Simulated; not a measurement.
# SnSb: energy and pressure over a range of volumes

How stiff is SnSb, and at what volume does the pressure vanish? The cell is scaled evenly, atoms carried along, and solved with LAPW, PAW and all-electron datasets made for the crystal.

Program: an electronic-structure code. Level of theory: DFT PBE, scalar-relativistic. These are calculated values, not measurements.

## Step 1: The starting structure

Symmetry: R-3m, No. 166, trigonal system. The conventional cell has a = 4.307 Å, b = 4.307 Å, c = 10.721 Å, α = 90.00°, β = 90.00°, γ = 120.00°. Sn (site symmetry -3m) has 6 Sb at 3.06 Å as nearest neighbours. Around Sb (site symmetry -3m) lie 6 Sn at 3.06 Å.

Structure file:

```cif
data_structure
_symmetry_space_group_name_H-M 'R-3m:H'
_symmetry_Int_Tables_number 166
_cell_length_a 4.3068
_cell_length_b 4.3068
_cell_length_c 10.7212
_cell_angle_alpha 90.000
_cell_angle_beta 90.000
_cell_angle_gamma 120.000
_cell_volume 172.22
loop_
_atom_site_label
_atom_site_type_symbol
_atom_site_symmetry_multiplicity
_atom_site_Wyckoff_symbol
_atom_site_fract_x
_atom_site_fract_y
_atom_site_fract_z
_atom_site_occupancy
Sn1 Sn 3 a 0.00000 0.00000 0.00000 1
Sb1 Sb 3 b 0.33333 0.66667 0.16667 1
```

The file gives the conventional cell by its symmetry; the runs use the cell typed in the input.

Structure: COD 9013158, as refined from experiment and not relaxed.

Atoms are numbered in the order of the input: Sn1, Sb2.

## Step 2: Volume × 0.95, LAPW

input.yaml

```yaml
crystal:
  lattice:
    - [2.1169083355, 1.2221975974, 3.5131638857]
    - [-2.1169083355, 1.2221975974, 3.5131638857]
    - [0.0, -2.4443951946, 3.5131638857]
  atoms:
    - { symbol: Sn, position: [0.0, 0.0, 0.0] }
    - { symbol: Sb, position: [0.5, 0.5, 0.5] }
kpoints:
  mp_grid: { grid: [12, 12, 12] }
scf:
  occupations: { method: fermi_dirac, width: 0.05 }
hamiltonian:
  xc: pbe
  pseudopotentials: { kind: all_electron, lapw: { basis_error: 0.0005 } }
output:
  forces: true
  stress: true
  eigenvalues: true
```

The program printed (excerpt; [...] marks lines left out):

```text
LAPW: plane waves up to 7.757 Å⁻¹, error target 5.0e-4 eV per atom; small_component_spin mean_spin; Sn in spheres of 1.510 Å, 22 of its electrons in bands, Dirac shells []; Sb in spheres of 1.500 Å, 23 of its electrons in bands, Dirac shells []
[...]
Pseudopotentials: kind: all_electron
Pseudopotential: Sn, LAPW, valence charge 22, Koelling and Harmon's equation, gaussian nucleus
Pseudopotential: Sb, LAPW, valence charge 23, Koelling and Harmon's equation, gaussian nucleus
Functional definition: PBE
[...]
Crystal: 2 atoms, lattice volume = 54.537 Å³
Basis set: ecut = 229.25195007002134 eV, 423 PW (Γ), exchange–correlation at level 2
Bands: 27, of which v1, the nominal top of the filled ones, is band 23 counted from 1 (22 counted from 0)
Symmetry: 12 space group operations
Space group: R-3m (ITA 166), of the structure as read, at distance tolerance 3.8e-5 Å
k-points: 189 of 1728
[...]
SCF iter   1: F=—  HF=-344457.563707 eV  |F-HF|=—  |Δ(HF+E_count)|=         —  Δρ=1.15e-2  dr2=8.45e-2  ethr=1.87e-4  ⟨swp⟩=3.0  Hψ=33835  notcnv=0
[...]
SCF iter   9: F=-344457.550848 eV  HF=-344457.550848 eV  |F-HF|=4.66e-9  |Δ(HF+E_count)|=   1.27e-7  Δρ=8.05e-6  dr2=5.92e-8  ethr=1.38e-9  ⟨swp⟩=2.1  Hψ=15111  notcnv=0
[...]
SCF converged after 9 iterations
Free energy (F): -344457.550848 eV
[...]
E sigma→0 (E₀):  -344457.546996 eV
Entropy (-TS):   -0.007704 eV (-3.852 meV/atom)
Fermi energy:    13.864385 eV
[...]
--- Forces (eV/Å), atoms counted from 1 ---
  atom   1  Sn     0.00000000     0.00000000    -0.00000000
  atom   2  Sb    -0.00000000    -0.00000000    -0.00000000
[...]
--- Stress (GPa, compression-positive) ---
        5.339796       0.000000       0.000000
        0.000000       5.339796      -0.000000
        0.000000      -0.000000       4.940364
  P = ⅓ Tr σ = 5.2067 GPa (52.067 kbar)
--- Band table (eV; the first three rows and the last of 189) ---
[...]
```

It took 60 s on 1 thread, shared host.

Read from it: pressure 5.21 GPa; no gap.

## Step 3: Volume × 0.95, PAW

Edit input.yaml of step 2 so:

```diff
@@ -14,3 +14,3 @@
   xc: pbe
-  pseudopotentials: { kind: all_electron, lapw: { basis_error: 0.0005 } }
+  pseudopotentials: { kind: paw }
 output:
@@ -19 +19,2 @@
   eigenvalues: true
+  efg: { contact_densities: true }
```

The program printed (excerpt; [...] marks lines left out):

```text
Sn, Sb: output.efg is read without spin–orbit coupling, which moves field gradients at and beside such atoms by some per cent and up to a factor of two; PAW files take it under magnetization.noncollinear and magnetization.spin_orbit
[...]
Pseudopotentials: kind: paw
Pseudopotential: Sn, paw, valence charge 14, recommended cutoff 420 eV (normal)
Pseudopotential: Sb, paw, valence charge 15, recommended cutoff 420 eV (normal)
[... 1 set-up line as earlier in the session ...]
[...]
Crystal: 2 atoms, lattice volume = 54.537 Å³
Basis set: ecut = 420 eV, 1067 PW (Γ), exchange–correlation on 60×60×60 points (8 copies of the dense FFT grid, shifted against one another)
Bands: 19, of which v1, the nominal top of the filled ones, is band 15 counted from 1 (14 counted from 0)
[... 2 set-up lines as earlier in the session ...]
k-points: 189 of 1728
[...]
  atom   1  Sn    -0.00000000     0.00000000     0.00000000
  atom   2  Sb    -0.00000000     0.00000000     0.00000000
[...]
--- Stress (GPa, compression-positive) ---
        5.334446       0.000000       0.000000
        0.000000       5.334446      -0.000000
        0.000000      -0.000000       4.935395
  P = ⅓ Tr σ = 5.2014 GPa (52.014 kbar)
--- PAW observables at the nuclei: V_zz in 10²¹ V/m², potentials from the cell's mean, atoms counted from 1 ---
  atom   1  Sn V_zz =    -0.062029   η = 0.0000   by run symmetry: allowed
            electrostatic potential = -8174.656494 V   contact ρ = 1236405.711616 e/Å³
  atom   2  Sb V_zz =    +0.682531   η = 0.0000   by run symmetry: allowed
            electrostatic potential = -8411.424943 V   contact ρ = 1350100.112213 e/Å³
--- Band table (eV; the first three rows and the last of 189) ---
  k-point 0: bands = ["-17.9283", "-17.9283", "-17.9142", "-17.9121", "-17.9121", "-10.5866", "-10.5866", "-10.5754", "-10.5754", "-10.5754", "-1.2178", "8.9031", "9.9321", "10.1399", "10.1399", "15.6417", "15.6417", "15.7030", "16.1873"]
[...]
```

Wall time 11 s (1 thread, shared host).

In short: pressure 5.20 GPa; no gap; Vzz Sn1 -0.06 (η = 0.00), Sb2 0.68 (η = 0.00) (10²¹ V/m²).

## Step 4: Volume × 0.95, crystal datasets

Edit input.yaml of step 3 so:

```diff
@@ -14,3 +14,3 @@
   xc: pbe
-  pseudopotentials: { kind: paw }
+  pseudopotentials: { kind: all_electron, datasets: crystal }
 output:
```

The program printed (excerpt; [...] marks lines left out):

```text
[...]
Sn, Sb: output.efg is read without spin–orbit coupling, which moves field gradients at and beside such atoms by some per cent and up to a factor of two; PAW files take it under magnetization.noncollinear and magnetization.spin_orbit
[...]
[... 1 set-up line as earlier in the session ...]
Pseudopotential: Sn, paw, valence charge 14, recommended cutoff 240 eV (normal), Koelling and Harmon's equation, gaussian nucleus
Pseudopotential: Sb, paw, valence charge 15, recommended cutoff 240 eV (normal), Koelling and Harmon's equation, gaussian nucleus
[... 1 set-up line as earlier in the session ...]
[...]
Crystal: 2 atoms, lattice volume = 54.537 Å³
Basis set: ecut = 240 eV, 459 PW (Γ), exchange–correlation on 48×48×48 points (8 copies of the dense FFT grid, shifted against one another)
Bands: 19, of which v1, the nominal top of the filled ones, is band 15 counted from 1 (14 counted from 0)
[...]
  atom   1  Sn     0.00000000     0.00000000    -0.00000000
  atom   2  Sb    -0.00000000    -0.00000000     0.00000000
[...]
--- Stress (GPa, compression-positive) ---
        5.340471       0.000000      -0.000000
        0.000000       5.340471      -0.000000
        0.000000      -0.000000       4.940915
  P = ⅓ Tr σ = 5.2073 GPa (52.073 kbar)
--- PAW observables at the nuclei: V_zz in 10²¹ V/m², potentials from the cell's mean, atoms counted from 1 ---
  atom   1  Sn V_zz =    -0.072495   η = 0.0000   by run symmetry: allowed
            electrostatic potential = -8174.588206 V   contact ρ = 1236317.826155 e/Å³
  atom   2  Sb V_zz =    +0.672034   η = 0.0000   by run symmetry: allowed
            electrostatic potential = -8411.366448 V   contact ρ = 1349985.160488 e/Å³
--- Band table (eV; the first three rows and the last of 189) ---
  k-point 0: bands = ["-15.0081", "-15.0081", "-14.9937", "-14.9918", "-14.9918", "-7.6647", "-7.6647", "-7.6537", "-7.6536", "-7.6536", "1.7097", "11.8316", "12.8584", "13.0662", "13.0662", "18.5667", "18.5667"]
[...]
```

Run time: 28 s. Hardware: 1 thread, shared host.

This run gives: pressure 5.21 GPa; no gap; Vzz Sn1 -0.07 (η = 0.00), Sb2 0.67 (η = 0.00) (10²¹ V/m²).

## Step 5: Volume × 0.975, LAPW

input.yaml

```yaml
crystal:
  lattice:
    - [2.135317158, 1.232825936, 3.5437146703]
    - [-2.135317158, 1.232825936, 3.5437146703]
    - [0.0, -2.4656518719, 3.5437146703]
  atoms:
    - { symbol: Sn, position: [0.0, 0.0, 0.0] }
    - { symbol: Sb, position: [0.5, 0.5, 0.5] }
kpoints:
  mp_grid: { grid: [12, 12, 12] }
scf:
  occupations: { method: fermi_dirac, width: 0.05 }
hamiltonian:
  xc: pbe
  pseudopotentials: { kind: all_electron, lapw: { basis_error: 0.0005 } }
output:
  forces: true
  stress: true
  eigenvalues: true
```

The program printed (excerpt; [...] marks lines left out):

```text
LAPW: plane waves up to 7.671 Å⁻¹, error target 5.0e-4 eV per atom; small_component_spin mean_spin; Sn in spheres of 1.523 Å, 22 of its electrons in bands, Dirac shells []; Sb in spheres of 1.513 Å, 23 of its electrons in bands, Dirac shells []
[...]
[... 4 set-up lines as earlier in the session ...]
[...]
Crystal: 2 atoms, lattice volume = 55.972 Å³
Basis set: ecut = 224.2221317508191 eV, 411 PW (Γ), exchange–correlation at level 2
Bands: 27, of which v1, the nominal top of the filled ones, is band 23 counted from 1 (22 counted from 0)
[... 2 set-up lines as earlier in the session ...]
k-points: 189 of 1728
[...]
SCF iter   1: F=—  HF=-344457.601764 eV  |F-HF|=—  |Δ(HF+E_count)|=         —  Δρ=1.11e-2  dr2=8.28e-2  ethr=1.83e-4  ⟨swp⟩=3.0  Hψ=33831  notcnv=0
[...]
SCF iter   9: F=-344457.589001 eV  HF=-344457.589001 eV  |F-HF|=4.77e-9  |Δ(HF+E_count)|=   1.26e-7  Δρ=8.06e-6  dr2=6.18e-8  ethr=1.43e-9  ⟨swp⟩=2.2  Hψ=15241  notcnv=0
[...]
SCF converged after 9 iterations
Free energy (F): -344457.589001 eV
[...]
E sigma→0 (E₀):  -344457.584952 eV
Entropy (-TS):   -0.008097 eV (-4.048 meV/atom)
Fermi energy:    13.383142 eV
[...]
--- Forces (eV/Å), atoms counted from 1 ---
  atom   1  Sn    -0.00000000    -0.00000000    -0.00000000
  atom   2  Sb     0.00000000     0.00000000    -0.00000000
[...]
--- Stress (GPa, compression-positive) ---
        3.492839       0.000000       0.000000
        0.000000       3.492839      -0.000000
        0.000000      -0.000000       3.091352
  P = ⅓ Tr σ = 3.3590 GPa (33.590 kbar)
--- Band table (eV; the first three rows and the last of 189) ---
[...]
```

It took 63 s on 1 thread, shared host.

In short: pressure 3.36 GPa; no gap.

## Step 6: Volume × 0.975, PAW

Edit input.yaml of step 5 so:

```diff
@@ -14,3 +14,3 @@
   xc: pbe
-  pseudopotentials: { kind: all_electron, lapw: { basis_error: 0.0005 } }
+  pseudopotentials: { kind: paw }
 output:
@@ -19 +19,2 @@
   eigenvalues: true
+  efg: { contact_densities: true }
```

The program printed (excerpt; [...] marks lines left out):

```text
Sn, Sb: output.efg is read without spin–orbit coupling, which moves field gradients at and beside such atoms by some per cent and up to a factor of two; PAW files take it under magnetization.noncollinear and magnetization.spin_orbit
[...]
[... 4 set-up lines as earlier in the session ...]
[...]
Crystal: 2 atoms, lattice volume = 55.972 Å³
Basis set: ecut = 420 eV, 1079 PW (Γ), exchange–correlation on 60×60×60 points (8 copies of the dense FFT grid, shifted against one another)
Bands: 19, of which v1, the nominal top of the filled ones, is band 15 counted from 1 (14 counted from 0)
[... 2 set-up lines as earlier in the session ...]
k-points: 189 of 1728
[...]
  atom   1  Sn    -0.00000000     0.00000000     0.00000000
  atom   2  Sb     0.00000000     0.00000000     0.00000000
[...]
--- Stress (GPa, compression-positive) ---
        3.486995       0.000000       0.000000
        0.000000       3.486995      -0.000000
       -0.000000      -0.000000       3.085800
  P = ⅓ Tr σ = 3.3533 GPa (33.533 kbar)
--- PAW observables at the nuclei: V_zz in 10²¹ V/m², potentials from the cell's mean, atoms counted from 1 ---
  atom   1  Sn V_zz =    -0.082676   η = 0.0000   by run symmetry: allowed
            electrostatic potential = -8174.174692 V   contact ρ = 1236407.781950 e/Å³
  atom   2  Sb V_zz =    +0.621259   η = 0.0000   by run symmetry: allowed
            electrostatic potential = -8410.949846 V   contact ρ = 1350101.654353 e/Å³
--- Band table (eV; the first three rows and the last of 189) ---
  k-point 0: bands = ["-18.3054", "-18.3054", "-18.2930", "-18.2912", "-18.2912", "-10.9699", "-10.9699", "-10.9597", "-10.9597", "-10.9595", "-1.4232", "8.3046", "9.5586", "9.7604", "9.7604", "15.1521", "15.1521", "15.2140", "15.7913"]
[...]
```

Run time: 10 s. Hardware: 1 thread, shared host.

Read from it: pressure 3.35 GPa; no gap; Vzz Sn1 -0.08 (η = 0.00), Sb2 0.62 (η = 0.00) (10²¹ V/m²).

(Part 1 of 2 ends here.)
